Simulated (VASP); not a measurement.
# From an unnamed-code input to VASP: MgCdTe2 (strained database structure)

Unnamed-code input

```yaml
crystal:
  lattice:
    - [2.3846385283, 1.3767716962, 7.3015068965]
    - [-2.3846385283, 1.3767716962, 7.3015068965]
    - [0.0, -2.7535433925, 7.3015068965]
  atoms:
    - { symbol: Mg, position: [0.5026008065, 0.5026008065, 0.5026008065] }
    - { symbol: Cd, position: [1.001494411, 1.001494411, 1.001494411] }
    - { symbol: Te, position: [0.8713134605, 0.8713134605, 0.8713134605] }
    - { symbol: Te, position: [0.3745923221, 0.3745923221, 0.3745923221] }
kpoints:
  mp_grid: { grid: [6, 6, 6] }
  band_path:
    path:
      - [0.0, 0.0, 0.0]
      - [-0.5, -0.5, -0.5]
      - [-0.5, -0.18765638, -0.81234362]
      - [-0.18765638, 0.18765638, -0.5]
      - [0.0, 0.0, -0.5]
      - [0.0, 0.34382819, -0.34382819]
      - [-0.34382819, 0.0, -0.65617181]
      - [-0.5, 0.0, -0.5]
    npoints: 1
hamiltonian:
  xc: pbe
scf:
  occupations: { method: fermi_dirac, width: 0.02 }
  n_extra_bands: 5
output:
  forces: true
  stress: true
  eigenvalues: true
```

Question: Write VASP inputs for this cell and level of theory.

Answer: 

INCAR

```
LWAVE = .FALSE.
NSW = 0
EDIFF = 1E-7
GGA = PE
ISIF = 2
LREAL = .FALSE.
NELM = 120
IBRION = -1
SIGMA = 0.02
ISMEAR = -1
LASPH = .TRUE.
LCHARG = .FALSE.
PREC = Accurate
ENCUT = 520
NBANDS = 21
```

KPOINTS

```
KPOINTS created by Atomic Simulation Environment
0
Gamma
6 6 6
0 0 0
```

KPOINTS_OPT

```
special points
8
Reciprocal
0.0000000000 0.0000000000 0.0000000000 1
-0.5000000000 -0.5000000000 -0.5000000000 1
-0.5000000000 -0.1876563800 -0.8123436200 1
-0.1876563800 0.1876563800 -0.5000000000 1
0.0000000000 0.0000000000 -0.5000000000 1
0.0000000000 0.3438281900 -0.3438281900 1
-0.3438281900 0.0000000000 -0.6561718100 1
-0.5000000000 0.0000000000 -0.5000000000 1
```

POSCAR

```
Mg Cd Te
 1.0000000000000000
     2.3846385282994595    1.3767716962169789    7.3015068965031427
    -2.3846385282994595    1.3767716962169789    7.3015068965031427
     0.0000000000000000   -2.7535433924839579    7.3015068964937146
 Mg  Cd  Te
   1   1   2
Cartesian
  0.0000000000000000 -0.0000000000251299 11.0092297649039192
 -0.0000000000000002 -0.0000000000500748 21.9372550452609367
  0.0000000000000002 -0.0000000000435655 19.0857037236361009
 -0.0000000000000000 -0.0000000000187294  8.2052652690351913
```

VASP ran with the recommended PBE PAW datasets (26 valence electrons in the cell). Other inputs would serve too.

```csv
,unnamed code,VASP
gap between bands v and c,0.97 eV,0.97 eV
least direct gap,0.97 eV,0.97 eV
pressure,-0.6 GPa,-0.6 GPa
largest force,0.04 eV/Å,0.05 eV/Å
```

The two codes use different PAW datasets and cutoffs. VASP's cell holds 26 valence electrons and the unnamed code's 62. The unnamed code's stress includes a Pulay correction; VASP's doesn't.

The PBE single point behind this (4 atoms in its input) took 4.3 min (wall time) on one MPI rank of Intel Xeon Platinum 8488C. Command: `mpirun -np 1 vasp_std`. The host was shared, so the time is rough.
